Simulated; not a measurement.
## Which way does PbO + MgSe ⇌ PbSe + MgO run?

Plane-wave DFT with scalar-relativistic PAW potentials, cutoff 420 eV, Γ-centred meshes chosen by cell and gap, Gaussian smearing with energies taken to zero width. Every cell was relaxed (cell and atoms) in a run of its own, within the symmetry of its start. Functional: PBE.

Total energies hold large constants for each element; a whole number of eV per atom of each element is taken off below, which cancels in a balanced reaction.

| compound | lowest structure computed | structures tried | V (Å³/atom) | gap on mesh (eV) | E (eV per formula unit, common shift removed) |
| --- | --- | --- | --- | --- | --- |
| PbO | P4/nmm | 8 | 22.87 | 1.77 | -2.5736 |
| MgSe | P6_3mc | 5 | 26.92 | 2.56 | -2.4025 |
| PbSe | Fm-3m | 4 | 30.05 | 0.43 | -1.6225 |
| MgO | Fm-3m | 7 | 9.62 | 4.46 | -5.1390 |

Question: Work out the reaction energy at 0 K.

Answer: ΔE = E(PbSe) + E(MgO) − E(PbO) − E(MgSe) = -1.785 eV, or -172 kJ per mole of reaction (-446 meV/atom). The right side is lower: Pb takes Se and Mg takes O. Pauling's electronegativities (Mg 1.31, Pb 1.87; O 3.44, Se 2.55) would pair Mg with O, the most ionic bond; the result follows that. All four are computed as solids; where they are solids at ordinary conditions entropy changes little. A lower structure that wasn't tried would shift the value, and mixed crystals may lie lower than either side. This functional puts MgSe lowest in P6_3mc, which isn't its usual phase at room temperature.

Spin-orbit coupling is left out, which matters for the bands of heavy elements. Each cell of PbO holds layers, and where no dispersion correction was added their binding is poorly described. For Tl, Pb and Bi spin-orbit coupling shifts energies too.

Time and hardware: 4 timed runs behind this (PBE cell relaxation; inputs of 2 to 8 atoms) took 6.3 to 44 s of wall time each, on 1 to 4 threads of various AMD EPYC, Arm Neoverse and Intel Xeon processors. Launch command of the longest: `dft run input.yaml --threads 4 --pin off --max-ram 9216MiB --backend cpu --events-out ev --progress --plain --runs-dir out`. The hosts were shared with other jobs. The program was a development build.
